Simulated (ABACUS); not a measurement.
Runs of ABACUS 3.10.1 on InP. Symmetry: P6_3mc, No. 186, hexagonal system. Conventional cell: a = 4.168 Å, b = 4.168 Å, c = 6.840 Å, α = 90.00°, β = 90.00°, γ = 120.00°. In (site symmetry 3m) is surrounded by 4 P at 2.55 to 2.56 Å. P (site symmetry 3m) has 4 In at 2.55 to 2.56 Å as nearest neighbours. Measurements of this composition are mostly on another form, of space group No. 216.

```csv
task,level,potentials or basis,k mesh,cutoff (eV),SCF threshold on the density,eigensolver,symmetry key,threshold of the eigensolver,path,gap on the mesh (eV),pressure (GPa)
single point,WC,"SG15 ONCV 1.2 PBE, DZP LCAO (the cutoffs set its grid)",7 × 7 × 4,1361,1e-07,genelpa,1,-,-,0.65,0.5
single point,PBEsol,"PseudoDojo NC SR 0.4.1 PBEsol standard, plane waves",7 × 7 × 4,966,1e-08,dav,1,-,-,0.55,-0.8
single point,r2SCAN,"SG15 ONCV 1.2 PBE, DZP LCAO (the cutoffs set its grid)",7 × 7 × 4,1361,1e-07,genelpa,1,-,-,0.74,-0.2
single point,PBEsol,"PseudoDojo NC SR 0.4 PBEsol stringent, plane waves",6 × 6 × 3,1116,1e-08,dav,1,-,-,0.55,(a)
single point,PBEsol,"SG15 ONCV 1.2 PBE, DZP LCAO (the cutoffs set its grid)",7 × 7 × 4,1361,1e-07,genelpa,1,-,-,(c),0.5
single point,revPBE,"SG15 ONCV 1.2 PBE, DZP LCAO (the cutoffs set its grid)",7 × 7 × 4,1361,1e-07,genelpa,1,-,-,0.80,4.0
single point,PBE,"SG15 ONCV 1.2 PBE, DZP LCAO (the cutoffs set its grid)",7 × 7 × 4,1361,1e-07,genelpa,1,-,-,0.74,2.8
single point,LDA,"SG15 ONCV 1.2 PBE, DZP LCAO (the cutoffs set its grid)",7 × 7 × 4,1361,1e-07,genelpa,1,-,-,0.58,(b)
```

Alike in all rows: no spin polarisation; cell as given; smearing fermi-dirac 0.05 eV.

Problem. Fill in the values left out.

Solution. (a) -0.9; (b) -1.1; (c) 0.67.

Caveats: spin-orbit coupling is left out, which moves the levels of the heavy elements; the atomic orbitals were generated for these runs and aren't a published set (some runs); the basis of atomic orbitals isn't converged, which shifts pressures, moduli and gaps (some runs); the potentials were made for another functional, which shifts forces and pressure (some runs); there are fewer bands than atomic start orbitals, so a level may be missed at k points of high symmetry (some runs).

A k mesh can miss the band edges, and the runs leave out spin-orbit coupling on In.

The runs don't all hold the same shells in valence.

Wall-clock times with 4 atoms in the input: WC single point, 14 s; LDA single point, 14 s; PBEsol single point (2 runs), 11 to 17 s each; revPBE single point, 15 s; PBE single point, 16 s; PBEsol band structure, 16 s; r2SCAN single point, 48 s. They ran on 4 MPI ranks of Intel Xeon 6975P-C (Granite Rapids) or Intel Xeon Platinum 8375C (Ice Lake). This isn't a like-for-like benchmark. The hosts were shared with other jobs, which can slow a run.
